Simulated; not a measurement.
**Cu: opening a crack plane**

Cu, P6_3/mmc, a = 2.568 Å, c = 4.194 Å. This isn't the element's structure at ambient conditions. The program: PBE, PAW, 420 eV, Γ-centred 26×26×5 mesh on 6 atoms, Gaussian smearing 0.15 eV; no spin polarisation. One cut on (001) per cell of 6 atoms is opened rigidly by x, between planes of Cu and Cu that stand 2.10 Å apart; y is the energy per area (5.711 Å², 1 eV/Å² = 16.02 J/m²).

```tsv
x (Å)	y (J/m²)
0.00	0.000
0.25	0.232
0.50	0.692
0.75	?
1.00	1.565
1.50	2.113
2.00	2.401
3.00	2.598
6.00	2.635
```

Question: Fit the universal binding curve y = W[1 − (1 + x/l) e^(−x/l)] to the other rows, give the peak stress, and predict the missing value.

Answer: Least squares gives W = 2.64 J/m² and l = 0.501 Å. The stress dy/dx peaks at x = l with W/(e l) = 19.4 GPa, for rigid faces. At x = 0.75: x/l = 1.497, y = 1.165 J/m². The run gave 1.163 J/m², so the fit is 0.002 J/m² too high, within the rms miss on the fitted rows (0.004 J/m²).

Cost: 11 runs of about 20 core-minutes in all, on Arm Neoverse V1 (shared hosts).

Separating the basal planes costs most of its energy early: the curve is steepest near 0.5 Å, and between 3.00 and 6.00 Å it rises only from 2.598 to 2.635 J/m². This short range is typical of metallic cohesion. The electron densities of the two faces overlap through tails that decay roughly exponentially into the gap, and mobile electrons screen the charge disturbance at each new surface. That is why a two-parameter curve can describe the whole separation and recover the withheld point so closely.

The hexagonal stacking probably matters little for W, since the basal plane has the same close-packed arrangement as (111) in ordinary fcc copper and the nearest-neighbour bonds cut are equal in number. W pays for two new faces, so the surface energy is half of it. The peak stress is an ideal limit for uniform decohesion, not a practical strength. Copper is ductile because shear on close-packed planes is easy, and an opening curve alone can't show whether a crack tip would cleave or emit dislocations first.
